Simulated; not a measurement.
**Convergence of LiCd with the half-step-shifted k-point mesh**

All numbers below come from DFT PBE, scalar-relativistic, plane waves, PAW.

```yaml
crystal:
  lattice:
    - [0.00000, 3.33242, 3.33242]
    - [3.33242, 0.00000, 3.33242]
    - [3.33242, 3.33242, 0.00000]
  atoms:
    - { symbol: Li, position: [0.25000, 0.25000, 0.25000] }
    - { symbol: Li, position: [0.00000, 0.00000, 0.00000] }
    - { symbol: Cd, position: [0.75000, 0.75000, 0.75000] }
    - { symbol: Cd, position: [0.50000, 0.50000, 0.50000] }
```

```json
{
  "plane-wave cutoff": "420 eV",
  "occupation rule": "Gaussian smearing, 0.1 eV",
  "spin treatment": "unpolarised"
}
```

The atoms are held and the half-step-shifted k-point mesh is swept. Energies are extrapolated to zero smearing and count from the reference run, 12×12×12 Γ-centred mesh, Gaussian smearing 0.1 eV. The cell isn't necessarily relaxed at this level. Pressure is positive in compression. The shift lowers the symmetry that the mesh keeps.

```json
{"shifted mesh": "6×6×6", "ΔE (meV/atom)": "0.12", "P (GPa)": "1.08", "largest change of a force component (eV/Å)": "0.041", "irreducible points": "28"}
{"shifted mesh": "8×8×8", "ΔE (meV/atom)": "-0.66", "P (GPa)": "1.15", "largest change of a force component (eV/Å)": "0.004", "irreducible points": "60"}
{"shifted mesh": "10×10×10", "ΔE (meV/atom)": "?", "P (GPa)": "?", "largest change of a force component (eV/Å)": "?", "irreducible points": "?"}
```

(1) Fill in the withheld rows.

## Answers

(1) The withheld rows:

| shifted mesh | ΔE (meV/atom) | P (GPa) | largest change of a force component (eV/Å) | irreducible points |
| --- | --- | --- | --- | --- |
| 10×10×10 | -2.11 | 1.13 | 0.005 | 110 |

Timing: 3 timed runs behind this (PBE single point; inputs of 4 atoms) took 1.6 to 5.5 s of wall time each, on 2 threads (processor not recorded). The program was a development build.
